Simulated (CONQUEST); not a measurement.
**HfC under changes of volume**

One of the cells (12.568 Å³/atom); the others are scaled copies at fixed shape and fractional positions:

```xyz
4
Lattice="3.2880 0.0000 0.0000 0.0000 3.2880 0.0000 0.0000 0.0000 4.6500" Properties=species:S:1:pos:R:3 pbc="T T T"
Hf    0.0000    0.0000    2.3250
Hf    1.6440    1.6440    0.0000
C     0.0000    0.0000    0.0000
C     1.6440    1.6440    2.3250
```

```yaml
Program: CONQUEST 1.3
Functional: PBE
Potentials_or_basis: PseudoDojo NC PBE, DZP, grid of 32 × 32 × 48 points
k_mesh: 8 × 8 × 6
Occupations: fermi-dirac, width 0.05 eV
Spin: no spin polarisation
```

```csv
volume (Å³/atom),energy over the lowest point (meV/atom),pressure (GPa)
11.814,?,?
12.065,20.87,12.4
12.317,5.60,6.6
12.568,0.00,1.1
12.819,1.43,-3.1
13.071,9.57,-7.7
13.322,25.00,-11.7
```

Q: What does the run at 11.814 Å³/atom give?

A: Energy over the lowest point 44.50 meV/atom; pressure 18.1 GPa.

Worked out: A Birch-Murnaghan fit of order 3 (a polynomial in V^(-2/3)) to the other rows has its minimum at 12.64 Å³/atom with B0 = V·E''(V) = 242 GPa and B' = 3.9. It gives 44.99 meV/atom at 11.814 Å³/atom, against the run's 44.50, and -dE/dV = 18.7 GPa, against 18.1.

Energies are extrapolated to zero smearing.

Caveats: the basis of atomic orbitals isn't converged, which shifts pressures, moduli and gaps; the run breaks the cell's symmetry a little (some runs).

Timing: 7 timed runs behind this (PBE equation of state) took 4 to 5.1 min of wall time each (median 4.4 min), on one thread of AMD EPYC 7R13 (Zen 3). Launch command: `OMP_NUM_THREADS=1 Conquest`. The hosts were shared with other jobs, which can slow a run.
